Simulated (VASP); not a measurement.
Crystal: BiBrO.

```
Bi Br O
1.0
     3.90751    0.00000    0.00000
     0.00000    3.90751    0.00000
     0.00000    0.00000    8.23468
Bi Br O
2 2 2
Cartesian
  3.9075 1.9538 1.2556
  1.9538 0.0000 6.9791
  0.0000 1.9538 5.4393
  1.9538 0.0000 2.7954
  3.9075 0.0000 0.0000
  1.9538 1.9538 8.2347
```

Base run:

* Program: VASP 6.6.1
* Functional: HSE06
* Potentials or basis: VASP PAW PBE potentials, release 64 (Bi_d, Br, O)
* Cutoff: 520 eV
* k mesh: 4 × 4 × 2
* Occupations: gaussian, width 0.03 eV
* Spin: no spin polarisation

Its results: band gap on the k mesh 3.27 eV, indirect (least direct gap 3.41 eV); pressure 0.6 GPa; largest force 0.277 eV/Å.

**Question.** The run is repeated on the same cell with these changes: functional from HSE06 to PBE0. What comes out?

**Answer.** Band gap on the k mesh 3.93 eV, indirect (least direct gap 4.08 eV); pressure 0.5 GPa; largest force 0.280 eV/Å.

Caveats: the PAW data sets were made with another functional, which shifts forces and pressure a little; spin-orbit coupling is left out, which as a rule narrows the gap of such compounds by several tenths of an eV.

Wall-clock times with 6 atoms in the input: PBE0 band structure, 19 min; HSE06 band structure, 19 min. They ran on 4 MPI ranks of Intel Xeon 6975P-C (Granite Rapids). Launch command: `mpirun -np 4 vasp_std > vasp.out`. This isn't a like-for-like benchmark. The hosts were shared with other jobs.
